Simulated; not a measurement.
# Zr (Im-3m): notebook

One crystal, Zr, is run at these levels: r2SCAN, PBE; tasks: relaxation of cell and atoms, single point.

All numbers are computed with an electronic-structure code; they aren't measurements. Logs are shortened: lines on timing, memory, paths and dates and some standing lists are left out, and cuts for length are marked.

### Step 1. Starting point

It takes space group Im-3m (No. 229, cubic). The conventional cell has a = 3.620 Å, b = 3.620 Å, c = 3.620 Å, α = 90.00°, β = 90.00°, γ = 90.00°. Zr (site symmetry m-3m) has 8 Zr at 3.14 Å as nearest neighbours.

This isn't the form of Zr at room conditions, which is hcp.

### Step 2. Relaxation of cell and atoms, r2SCAN

Contents of input.yaml:

```yaml
crystal:
  lattice:
    - [-1.81, 1.81, 1.81]
    - [1.81, -1.81, 1.81]
    - [1.81, 1.81, -1.81]
  atoms:
    - { symbol: Zr, position: [0.0, 0.0, 0.0] }
hamiltonian:
  xc: r2scan
  pseudopotentials: { kind: paw }
kpoints:
  mp_grid: { grid: [10, 10, 10] }
scf:
  occupations: { method: fermi_dirac, width: 0.05 }
output:
  forces: true
  stress: true
  eigenvalues: true
  write_density: true
  write_potential: true
  elf: true
  volumetric_format: npy
relax:
  f_tol: 0.01
  max_steps: 40
  cell: { stress_tol: 0.05 }
```

Potentials or basis: built-in PAW.

The run is started by

```sh
> dft run input.yaml --threads 2 --pin off --max-ram 5632MiB --backend cpu --events-out ev --progress --plain --runs-dir out
```

Output:

```text
Warning: RAYON_NUM_THREADS=2 ignored (pool sized by the plan → 2); use --threads N
Engine: dft, aarch64-unknown-linux-gnu
Pseudopotentials: kind: paw
Pseudopotential: Zr, paw, valence charge 12, recommended cutoff 500 eV (meta_gga), Zr.paw
Functional definition: r2SCAN
  parameter k0 = 0.174
  parameter k1 = 0.065
  parameter a1 = 4.9479
  exchange = r2scan_x(k0 = k0, k1 = k1, a1 = a1)
  correlation = r2scan_c
Crystal: 1 atoms, lattice volume = 23.719 Å³
Basis set: ecut = 500 eV, 603 PW (Γ), exchange–correlation on 96×96×96 points (64 copies of the dense FFT grid, shifted against one another)
Bands: 10, of which v1, the nominal top of the filled ones, is band 6 counted from 1 (5 counted from 0)
Symmetry: 48 space group operations
Space group: Im-3m (ITA 229), of the structure as read, at distance tolerance 2.9e-5 Å
k-points: 47 of 1000
Non-local potential: Zr, projectors of the file, l = 0: 3, l = 1: 2, l = 2: 2, l = 3: 2
PAW form: soft (Blöchl's): semilocal exchange-correlation on the pseudo side does not see the compensation charge
PAW frozen core: Zr, regenerated for the run's functional (the file was generated under x = pbe(κ = 0.804, μ = 0.2195149727645171), c = pbe(β = 0.06672455060314922))
PAW one-centre angular grid: Zr, 590 points (default); XC on 160 Gauss nodes
Initial density: superposition of atomic densities (neutral atoms: chi_scale 0, normalization atom), corrected by the library's trained network
Initial wavefunctions: pseudopotential atomic-orbital guess
Functional: x = r2scan, c = r2scan; τ floored in thin density (d = 2e-4 eV/Å³)
SCF iter   1: F=—  HF=-4194.882757 eV  |F-HF|=—  |Δ(HF+E_count)|=         —  Δρ=6.24e-3  dr2=5.88e-3  dr2_τ=3.22e-3  ethr=1.77e-3  ⟨swp⟩=5.0  Hψ=2728  notcnv=0
preconditioner: auto → none  [metal: Δε(μ)=0.030 eV  Ē_g=5.174 eV  σ=0.050 eV  W_gap=0.15  n_scr=0 (ndim 8)  ℏωp=15.2 eV  f_vac=0.000  D(μ)=1.78/eV (n_scr^D=18)]
SCF iter   2: F=—  HF=-4194.905331 eV  |F-HF|=—  |Δ(HF+E_count)|=   2.26e-2  Δρ=2.83e-3  dr2=6.52e-4  dr2_τ=2.94e-4  ethr=4.90e-5  ⟨swp⟩=2.0  Hψ=1275  notcnv=0
SCF iter   3: F=—  HF=-4194.905856 eV  |F-HF|=—  |Δ(HF+E_count)|=   5.25e-4  Δρ=8.35e-4  dr2=4.79e-5  dr2_τ=1.31e-5  ethr=5.43e-6  ⟨swp⟩=2.4  Hψ=747  notcnv=0
SCF iter   4: F=—  HF=-4194.905921 eV  |F-HF|=—  |Δ(HF+E_count)|=   6.53e-5  Δρ=1.13e-4  dr2=2.17e-6  dr2_τ=7.42e-8  ethr=3.99e-7  ⟨swp⟩=2.9  Hψ=738  notcnv=0
SCF iter   5: F=—  HF=-4194.905922 eV  |F-HF|=—  |Δ(HF+E_count)|=   1.15e-6  Δρ=5.59e-5  dr2=5.48e-7  dr2_τ=1.58e-8  ethr=1.81e-8  ⟨swp⟩=1.4  Hψ=559  notcnv=0
SCF iter   6: F=-4194.905923 eV  HF=-4194.905923 eV  |F-HF|=4.79e-10  |Δ(HF+E_count)|=   4.39e-7  Δρ=5.72e-6  dr2=3.10e-9  dr2_τ=1.19e-9  ethr=8.33e-10  ⟨swp⟩=5.8  Hψ=2647  notcnv=0
SCF 1 converged in 6 iterations: F = -4194.905923 eV  dr2 = 3.10e-9
[... 26 lines left out ...]
preconditioner: auto → none  [metal: Δε(μ)=0.011 eV  Ē_g=5.299 eV  σ=0.050 eV  W_gap=0.05  n_scr=0 (ndim 8)  ℏωp=15.5 eV  f_vac=0.000  D(μ)=1.91/eV (n_scr^D=18)]
SCF iter   2: F=—  HF=-4194.912865 eV  |F-HF|=—  |Δ(HF+E_count)|=   7.64e-7  Δρ=5.31e-5  dr2=7.09e-8  dr2_τ=1.12e-7  ethr=2.18e-9  ⟨swp⟩=2.7  Hψ=763  notcnv=0
SCF iter   3: F=—  HF=-4194.912865 eV  |F-HF|=—  |Δ(HF+E_count)|=   1.29e-7  Δρ=2.44e-6  dr2=1.40e-9  dr2_τ=4.14e-10  ethr=5.90e-10  ⟨swp⟩=2.0  Hψ=750  notcnv=0
SCF iter   4: F=—  HF=-4194.912865 eV  |F-HF|=—  |Δ(HF+E_count)|=  5.83e-10  Δρ=6.20e-7  dr2=3.62e-11  dr2_τ=4.05e-11  ethr=1.17e-11  ⟨swp⟩=2.1  Hψ=757  notcnv=0
SCF iter   5: F=—  HF=-4194.912865 eV  |F-HF|=—  |Δ(HF+E_count)|=  1.51e-10  Δρ=3.01e-7  dr2=1.09e-11  dr2_τ=1.84e-12  ethr=1.00e-12  ⟨swp⟩=5.6  Hψ=1800  notcnv=0
SCF iter   6: F=-4194.912865 eV  HF=-4194.912865 eV  |F-HF|=0.00e0  |Δ(HF+E_count)|=  3.18e-11  Δρ=5.37e-8  dr2=5.48e-13  dr2_τ=6.51e-14  ethr=1.00e-12  ⟨swp⟩=5.3  Hψ=1687  notcnv=0
SCF 4 converged in 6 iterations: F = -4194.912865 eV  dr2 = 5.48e-13
relax step   4: F+E_penalty+E_count = -4194.91286483 eV  Δ(F+E_penalty+E_count) = +4.457e-4 eV  max|allowed force component| = 0.000e0 eV/Å  Δτ_max = 0.0000 Å  P = -0.030 GPa  Ω = 22.927 Å³  stress off target by 3.01e-2 GPa  SCF on the basis re-selected at this cell (its energy is not comparable with the rows above)  (6 SCF iters)
basis re-selected at this cell: Δ(F+E_penalty+E_count) = +4.457e-4 eV, ΔP = -0.008 GPa vs the last step (what re-selecting the basis moved, of the pressure what is left beyond the Pulay correction that the steps carried, after the strain that the cell walked since its last selection, with what the two solves' SCF thresholds leave and, on support functions, any second-order correction that the steps lacked; it is no measure of the basis error at this ecutwfc). This SCF's stress stands 3.01e-2 GPa from its target on what of the cell is left free (relax.cell.stress_tol is 5.00e-2 GPa) and its largest allowed force component is 0.00e0 eV/Å (relax.f_tol is 1.00e-2 eV/Å): within both
SCF converged after 6 iterations
Free energy (F): -4194.912865 eV
Harris-Foulkes:  -4194.912865 eV  (|F-HF|=0.00e0)
Internal energy: -4194.897145 eV  (E = F + TS)
E sigma→0 (E₀):  -4194.905005 eV
Entropy (-TS):   -0.015720 eV (-15.720 meV/atom)
Fermi energy:    14.045374 eV
--- Per-component energies (eV) ---
  E_band       = -102.591939
  E_kinetic    = 332.323572
  E_local      = -617.850809  (includes V_loc(G=0)·N_el)
  E_nonlocal   = 80.430538
  E_hartree    = 190.894052
  E_xc         = -155.196629
  E_vxc        = -210.526165  (∫ρ·V_xc dr)
  E_paw        = -2971.189736  (= ΣΔE_a)
  E_vpaw       = -81.268599  (= ΣTr[D̂ρ^β])
  E_aug_tail   = 0.000008  (compensation charges beyond the density's cutoff)
  E_vtau       = 12.511423  (kinetic-family band-sum trace: ∫τ·v_τ [+ j·A + Jᵃ·Aᵃ] dr)
  E_ewald      = -1054.143399
  E_core_change = -0.164742  (= ΣΔE_core)
  E_smearing   = -0.015720  (= −TS)
  E_closure    = 0.000000  (closes the sum)
  Σ components = -4194.912865   (vs F -4194.912865, Δ=0.00e0)
--- Forces (eV/Å), atoms counted from 1 ---
  atom   1  Zr    -0.00000000    -0.00000000     0.00000000
  max |Σ_I F_I| component: 7.81e-32 eV/Å
--- Stress (GPa, compression-positive) ---
       -0.030055       0.000000       0.000000
       -0.000000      -0.030055      -0.000000
       -0.000000       0.000000      -0.030055
  P = ⅓ Tr σ = -0.0301 GPa (-0.301 kbar)
--- Band table (eV; the first three rows and the last of 47) ---
  k-point 0: bands = ["-36.1633", "-12.9415", "-12.9415", "-12.9415", "8.2672", "15.3122", "15.3122", "15.3122", "17.8830", "17.8830"]
  k-point 1: bands = ["-36.1469", "-13.0506", "-12.9740", "-12.9424", "8.6253", "15.0699", "15.2044", "15.6565", "17.5501", "17.8801"]
  k-point 2: bands = ["-36.1037", "-13.3282", "-13.0581", "-12.9450", "9.5669", "14.5096", "14.7320", "16.6501", "17.3239", "17.9326"]
  k-point 46: bands = ["-35.8675", "-13.6622", "-13.6622", "-13.6622", "11.2148", "11.2148", "20.0060", "20.0060", "20.0060", "21.9112"]
--- Relaxed structure (3 steps of the walk, 3 accepted, 1 SCFs on fresh bases) ---
  F+E_penalty+E_count = -4194.91286483 eV   max|allowed force component| = 0.000e0 eV/Å   (the final SCF, on the basis selected at the relaxed cell)
  cell:  # Å, volume = 22.9273 Å³
    - [-1.7896352386249372, 1.7896352386249372, 1.7896352386249372]
    - [1.7896352386249372, -1.7896352386249372, 1.7896352386249372]
    - [1.7896352386249372, 1.7896352386249372, -1.7896352386249372]
  atoms:
    - { symbol: Zr, position: [0.0, 0.0, 0.0] }
```

rho_z.tsv:

```text
# z_ang	rho[e/angstrom^3]
# format = dft-planar-average/11
# lattice	-1.789635239	1.789635239	1.789635239
# lattice	1.789635239	-1.789635239	1.789635239
# lattice	1.789635239	1.789635239	-1.789635239
# sites	1
# site	40	0.000000000	0.000000000	0.000000000
0.000000	9.505713e-1
0.129156	9.404407e-1
0.258312	9.050196e-1
0.387467	8.350834e-1
0.516623	7.291652e-1
0.645779	5.999986e-1
[... 16 lines left out ...]
2.841428	9.050196e-1
2.970583	9.404407e-1
```

Run time: 4.3 s. Hardware: 2 threads of Arm Neoverse V1, shared host; peak memory 0.35 GiB.

What came out:

```
Free energy                            : -4194.9129 eV
Relaxed volume                         : 22.93 Å³/atom
Relaxed cell                           : a = 3.100 Å, b = 3.100 Å, c = 3.100 Å, α = 109.47°, β = 109.47°, γ = 109.47°
Space group after relaxing (to 0.05 Å) : Im-3m (No. 229)
Energy gained by relaxing              : 6.9 meV/atom
Ionic steps                            : 4
Pressure after relaxing                : 0.0 GPa
Band gap on the k mesh                 : none (metal or under the smearing width)
```

Step by step:
| step | energy change (eV) | largest force (eV/Å) | volume (Å³) |
| --- | --- | --- | --- |
| 1 | 0.0000 | 0.0000 | 23.72 |
| 2 | -0.0045 | 0.0000 | 22.39 |
| 3 | -0.0074 | 0.0000 | 22.93 |
| 4 | -0.0069 | 0.0000 | 22.93 |

Final structure:
```xyz
1
Lattice="-1.7896 1.7896 1.7896 1.7896 -1.7896 1.7896 1.7896 1.7896 -1.7896" Properties=species:S:1:pos:R:3 pbc="T T T"
Zr    0.0000    0.0000    0.0000
```

Caveat: the plane-wave basis is chosen anew once the cell has moved, so the energies of steps on either side of that aren't comparable; the PAW data sets come from PBE, with cores solved anew for the run's functional, which leaves a small shift of forces and pressure.

### Step 3. Single point, PBE

Contents of input.yaml:

```yaml
crystal:
  lattice:
    - [-1.81, 1.81, 1.81]
    - [1.81, -1.81, 1.81]
    - [1.81, 1.81, -1.81]
  atoms:
    - { symbol: Zr, position: [0.0, 0.0, 0.0] }
hamiltonian:
  xc: pbe
  pseudopotentials: { kind: paw }
kpoints:
  mp_grid: { grid: [10, 10, 10] }
scf:
  occupations: { method: fermi_dirac, width: 0.05 }
basis:
  ecutwfc: "300 eV"
output:
  forces: true
  stress: true
  eigenvalues: true
```

Potentials or basis: built-in PAW.

The run is started by

```sh
> dft run input.yaml --threads 2 --pin off --max-ram 5632MiB --backend cpu --events-out ev --progress --plain --runs-dir out
```

It took 0.41 s on 2 threads of Arm Neoverse V1, shared host; peak memory 0.25 GiB.

The run converged. Its results:

* Free energy: -4183.7379 eV
* Pressure: -3.4 GPa
* Band gap on the k mesh: none (metal or under the smearing width)

Levels at points of the mesh, in eV from the Fermi level:
| k point | band 3 | band 4 | band 5 | band 6 | band 7 | band 8 | band 9 | band 10 |
| --- | --- | --- | --- | --- | --- | --- | --- | --- |
| (0.00, 0.00, 0.00) | -26.11 | -26.11 | -5.38 | 1.07 | 1.07 | 1.07 | 3.49 | 3.49 |
| (0.00, 0.00, -0.50) | -26.40 | -26.11 | -2.77 | -0.67 | 1.48 | 3.47 | 4.12 | 6.12 |
| (-0.50, -0.50, -0.50) | -26.73 | -26.73 | -2.50 | -2.50 | 5.47 | 5.47 | 5.47 | 7.24 |

Caveat: the pressure holds a Pulay correction of +1.0 GPa for the finite cutoff; the cutoff lies under the one recommended for these potentials.

### Step 4. Single point, PBE

input.yaml: that of step 3 with these lines changed.

```diff
@@ -11,7 +11,5 @@
 kpoints:
-  mp_grid: { grid: [10, 10, 10] }
+  mp_grid: { grid: [4, 4, 4] }
 scf:
   occupations: { method: fermi_dirac, width: 0.05 }
-basis:
-  ecutwfc: "300 eV"
 output:
@@ -20 +18,5 @@
   eigenvalues: true
+  write_density: true
+  write_potential: true
+  elf: true
+  volumetric_format: npy
```

The run is started by

```sh
> dft run input.yaml --threads 2 --pin off --max-ram 5632MiB --backend cpu --events-out ev --progress --plain --runs-dir out
```

Wall time 0.36 s (2 threads of Arm Neoverse V1, shared host); peak memory 0.26 GiB.

Results (log left out):

| Property | Result |
| --- | --- |
| Free energy | -4183.7631 eV |
| Pressure | -2.0 GPa |
| Band gap on the k mesh | none (metal or under the smearing width) |

Levels at points of the mesh, in eV from the Fermi level:
| k point | band 4 | band 5 | band 6 | band 7 | band 8 | band 9 |
| --- | --- | --- | --- | --- | --- | --- |
| (0.00, 0.00, 0.00) | -26.13 | -5.31 | 1.09 | 1.09 | 1.09 | 3.50 |
| (0.00, 0.00, -0.50) | -26.14 | -2.72 | -0.65 | 1.53 | 3.48 | 4.13 |
| (-0.50, -0.50, -0.50) | -26.75 | -2.46 | -2.46 | 5.47 | 5.47 | 5.47 |

Caveat: the k mesh is coarse (spacing up to 0.61 Å⁻¹), so the values aren't converged.

### Step 5. Single point, PBE

input.yaml: that of step 4 with these lines changed.

```diff
@@ -11,3 +11,3 @@
 kpoints:
-  mp_grid: { grid: [4, 4, 4] }
+  mp_grid: { grid: [18, 18, 18] }
 scf:
@@ -18,5 +18 @@
   eigenvalues: true
-  write_density: true
-  write_potential: true
-  elf: true
-  volumetric_format: npy
```

Potentials or basis: built-in PAW.

The run is started by

```sh
> dft run input.yaml --threads 2 --pin off --max-ram 5632MiB --backend cpu --events-out ev --progress --plain --runs-dir out
```

Output:

```text
Warning: RAYON_NUM_THREADS=2 ignored (pool sized by the plan → 2); use --threads N
Engine: dft, aarch64-unknown-linux-gnu
Pseudopotentials: kind: paw
Pseudopotential: Zr, paw, valence charge 12, recommended cutoff 420 eV (normal), Zr.paw
Functional definition: PBE
  parameter kappa = 0.804
  parameter beta = 0.06672455060314922
  exchange = pbe_x(kappa = kappa, mu = beta*pi^2/3)
  correlation = pbe_c(beta = beta)
Crystal: 1 atoms, lattice volume = 23.719 Å³
Basis set: ecut = 420 eV, 459 PW (Γ), exchange–correlation on 48×48×48 points (8 copies of the dense FFT grid, shifted against one another)
Bands: 10, of which v1, the nominal top of the filled ones, is band 6 counted from 1 (5 counted from 0)
Symmetry: 48 space group operations
Space group: Im-3m (ITA 229), of the structure as read, at distance tolerance 2.9e-5 Å
k-points: 195 of 5832
Non-local potential: Zr, projectors of the file, l = 0: 3, l = 1: 2, l = 2: 2, l = 3: 2
PAW form: soft (Blöchl's): semilocal exchange-correlation on the pseudo side does not see the compensation charge
PAW one-centre angular grid: Zr, 590 points (default); XC on 64 Gauss nodes
Initial density: superposition of atomic densities (neutral atoms: chi_scale 0, normalization atom), corrected by the library's trained network
Initial wavefunctions: pseudopotential atomic-orbital guess
Functional: x = pbe(κ = 0.804, μ = 0.2195149727645171), c = pbe(β = 0.06672455060314922)
SCF iter   1: F=—  HF=-4183.750718 eV  |F-HF|=—  |Δ(HF+E_count)|=         —  Δρ=2.37e-3  dr2=1.12e-3  ethr=1.77e-3  ⟨swp⟩=5.1  Hψ=11008  notcnv=0
preconditioner: auto → none  [metal: Δε(μ)=0.011 eV  Ē_g=4.818 eV  σ=0.050 eV  W_gap=0.05  n_scr=0 (ndim 8)  ℏωp=15.2 eV  f_vac=0.000  D(μ)=1.95/eV (n_scr^D=18)]
SCF iter   2: F=—  HF=-4183.750032 eV  |F-HF|=—  |Δ(HF+E_count)|=   6.86e-4  Δρ=8.50e-4  dr2=8.73e-5  ethr=9.37e-6  ⟨swp⟩=1.8  Hψ=3732  notcnv=0
SCF iter   3: F=—  HF=-4183.750055 eV  |F-HF|=—  |Δ(HF+E_count)|=   2.32e-5  Δρ=2.57e-4  dr2=7.87e-6  ethr=7.27e-7  ⟨swp⟩=1.0  Hψ=1950  notcnv=0
iter 4 did not close the SCF: its close was put off for the readings that it lacked (scf_convergence_deferred on its scf_iter line)
SCF iter   4: F=-4183.750059 eV  HF=-4183.750059 eV  |F-HF|=4.57e-8  |Δ(HF+E_count)|=   3.64e-6  Δρ=2.03e-5  dr2=3.26e-8  ethr=6.56e-8  ⟨swp⟩=2.0  Hψ=2251  notcnv=0
iter 5 did not close the SCF: its close was put off for the readings that it lacked (scf_convergence_deferred on its scf_iter line)
SCF iter   5: F=-4183.750059 eV  HF=-4183.750059 eV  |F-HF|=1.81e-10  |Δ(HF+E_count)|=   5.25e-8  Δρ=3.32e-6  dr2=1.27e-9  ethr=2.71e-10  ⟨swp⟩=2.1  Hψ=3149  notcnv=0
SCF iter   6: F=-4183.750059 eV  HF=-4183.750059 eV  |F-HF|=9.09e-13  |Δ(HF+E_count)|=  1.15e-10  Δρ=1.50e-7  dr2=1.67e-12  ethr=1.06e-11  ⟨swp⟩=1.7  Hψ=5287  notcnv=0
SCF 1 converged in 6 iterations: F = -4183.750059 eV  dr2 = 1.67e-12
SCF converged after 6 iterations
Free energy (F): -4183.750059 eV
Harris-Foulkes:  -4183.750059 eV  (|F-HF|=9.09e-13)
Internal energy: -4183.733863 eV  (E = F + TS)
E sigma→0 (E₀):  -4183.741961 eV
Entropy (-TS):   -0.016196 eV (-16.196 meV/atom)
Fermi energy:    13.419021 eV
--- Per-component energies (eV) ---
  E_band       = -100.081279
  E_kinetic    = 332.219991
  E_local      = -636.048082  (includes V_loc(G=0)·N_el)
  E_nonlocal   = 80.801328
  E_hartree    = 196.931053
  E_xc         = -161.169866
  E_vxc        = -190.290372  (∫ρ·V_xc dr)
  E_paw        = -2954.185344  (= ΣΔE_a)
  E_vpaw       = -80.626254  (= ΣTr[D̂ρ^β])
  E_aug_tail   = 0.000025  (compensation charges beyond the density's cutoff)
  E_ewald      = -1042.282969
  E_smearing   = -0.016196  (= −TS)
  E_closure    = -0.000000  (closes the sum)
  Σ components = -4183.750059   (vs F -4183.750059, Δ=0.00e0)
--- Forces (eV/Å), atoms counted from 1 ---
  atom   1  Zr    -0.00000000     0.00000000     0.00000000
  max |Σ_I F_I| component: 3.39e-32 eV/Å
--- Stress (GPa, compression-positive) ---
       -3.183225      -0.000000       0.000000
        0.000000      -3.183225       0.000000
       -0.000000      -0.000000      -3.183225
  P = ⅓ Tr σ = -3.1832 GPa (-31.832 kbar)
--- Band table (eV; the first three rows and the last of 195) ---
  k-point 0: bands = ["-35.0948", "-12.6391", "-12.6391", "-12.6391", "8.0944", "14.5365", "14.5365", "14.5365", "16.9565", "16.9565"]
  k-point 1: bands = ["-35.0906", "-12.6685", "-12.6481", "-12.6393", "8.1978", "14.4674", "14.5150", "14.6358", "16.8472", "16.9557"]
  k-point 2: bands = ["-35.0786", "-12.7522", "-12.6739", "-12.6399", "8.4975", "14.2770", "14.4258", "14.9303", "16.6170", "16.9591"]
  k-point 194: bands = ["-34.8545", "-13.2663", "-13.2663", "-13.2663", "10.9690", "10.9690", "18.9357", "18.9357", "18.9357", "20.6843"]
```

It took 1.4 s on 2 threads of Arm Neoverse V1, shared host; peak memory 0.33 GiB.

What came out:

* Free energy: -4183.7501 eV
* Pressure: -3.2 GPa
* Band gap on the k mesh: none (metal or under the smearing width)

### Step 6. Overview

| task | level | cell | k mesh | cutoff (eV) | mesh quality | gap on the mesh (eV) | pressure (GPa) |
| --- | --- | --- | --- | --- | --- | --- | --- |
| relaxation of cell and atoms | r2SCAN | relaxed | 10 × 10 × 10 | 500 | not flagged | none | 0.0 |
| single point | PBE | as given | 10 × 10 × 10 | 300 | not flagged | none | -3.4 |
| single point | PBE | as given | 4 × 4 × 4 | 420 | coarse | none | -2.0 |
| single point | PBE | as given | 18 × 18 × 18 | 420 | not flagged | none | -3.2 |

Alike in all rows: potentials or basis built-in PAW; no spin polarisation; smearing fermi-dirac 0.05 eV.

Caveats: some runs use coarse meshes; the plane-wave basis is chosen anew once the cell has moved, so the energies of steps on either side of that aren't comparable (some runs); the PAW data sets come from PBE, with cores solved anew for the run's functional, which leaves a small shift of forces and pressure (some runs); the cutoff lies under the one recommended for these potentials (some runs).

Absolute energies hang on the potentials; compare differences alone.
